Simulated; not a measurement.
## How far is PAW off for BePd?

```
Be Pd
1.0
     2.81300    0.00000    0.00000
     0.00000    2.81300    0.00000
     0.00000    0.00000    2.81300
Be Pd
1 1
Cartesian
  0.0000 0.0000 0.0000
  1.4065 1.4065 1.4065
```

Atoms are numbered in the order listed.

The cell is COD entry 9008808, as deposited and not checked against the literature; nothing was relaxed.

Spin polarisation is left out, and whether a magnetic state lies lower isn't shown here.

All numbers are computed: DFT, LDA, PAW with the program's default frozen-core files, scalar-relativistic; DFT, LDA, all-electron LAPW, scalar-relativistic.

For PAW: a Γ-centred 14×14×14 k mesh, Fermi–Dirac smearing of 0.03 eV, cutoff 420 eV, no spin polarisation; the PAW files were made with PBE, and the program remakes their frozen cores for this functional. LAPW targets a basis error of 1 meV/atom. The runs share mesh, smearing and spin set-up. Plane-wave (PAW) pressures include the program's estimate of the Pulay term.

Stress and pressure are positive in compression.

Levels count from the Fermi level.

| quantity | PAW | LAPW |
| --- | --- | --- |
| pressure (GPa) | -8.11 | -8.15 |
| highest filled level at Γ (eV) | -2.312 | -2.313 |
| lowest empty level at Γ (eV) | 5.304 | 5.303 |
| highest filled level at R (eV) | -1.201 | -1.200 |
| lowest empty level at R (eV) | 4.803 | 4.803 |
| highest filled level at M (eV) | -1.274 | -1.273 |
| lowest empty level at M (eV) | 5.397 | 5.413 |

PAW's pressure differs from the LAPW value by +0.04 GPa.

Timing: of two timed runs behind this (inputs of 2 atoms), the shorter took 4 s of wall time and the longer 18 s, on one thread (processor not recorded). The program was a development build.
